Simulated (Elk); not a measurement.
## How settings move the results for Mo

```
CELL_PARAMETERS angstrom
-1.58381 1.58381 1.58381
1.58381 -1.58381 1.58381
1.58381 1.58381 -1.58381
ATOMIC_POSITIONS crystal
Mo 0.00000 0.00000 0.00000
```

Conventional cell: a = 3.168 Å, b = 3.168 Å, c = 3.168 Å, α = 90.00°, β = 90.00°, γ = 90.00°. Around Mo (atom 1) lie 8 Mo at 2.74 Å.

Structure from Materials Project entry mp-129 (possibly hypothetical), not relaxed further.

Sphere radii of the base run: Mo 2.39 bohr.

All numbers below come from Elk 11.2.3 with local patches, DFT, PBE, all-electron APW+lo, Dirac cores, scalar-relativistic bands.

Sampling and basis: a Γ-centred 13×13×13 k mesh, Fermi–Dirac smearing of 0.0544 eV, R·Kmax = 8 on the mean sphere radius, lmax = 10, no spin polarisation; no run of a second program bears this one out, and levels, gaps and moments can depend on Elk's basis and start. One setting is then changed at a time.

```json
{"relativity and nucleus": "as above (base)", "free energy less the base's (meV/atom)": "0.0", "Mo 1s below the Fermi level (eV)": "?", "charge in the sphere of Mo (e)": "39.894", "loops": "16", "basis size at Γ": "97"}
{"relativity and nucleus": "speed of light scaled by 2", "free energy less the base's (meV/atom)": "1491352", "Mo 1s below the Fermi level (eV)": "19439.52", "charge in the sphere of Mo (e)": "39.931", "loops": "17", "basis size at Γ": "97"}
{"relativity and nucleus": "speed of light scaled by 5", "free energy less the base's (meV/atom)": "1890719", "Mo 1s below the Fermi level (eV)": "?", "charge in the sphere of Mo (e)": "39.941", "loops": "16", "basis size at Γ": "97"}
{"relativity and nucleus": "speed of light scaled by 1.5", "free energy less the base's (meV/atom)": "1114704", "Mo 1s below the Fermi level (eV)": "19533.07", "charge in the sphere of Mo (e)": "39.922", "loops": "17", "basis size at Γ": "97"}
```

(1) What belongs in the row "speed of light scaled by 5", column "Mo 1s below the Fermi level (eV)"?

(2) Give the missing entry: row "as above (base)", column "Mo 1s below the Fermi level (eV)".

Answers

(1) 19340.41.

(2) 19810.29.

Cost: 4 timed runs behind this took 14 to 25 s of wall time each, on one thread of Arm Neoverse N1 or Arm Neoverse V1 (where recorded). Launch command: `OMP_NUM_THREADS=1 elk`. Some hosts were shared with other jobs.
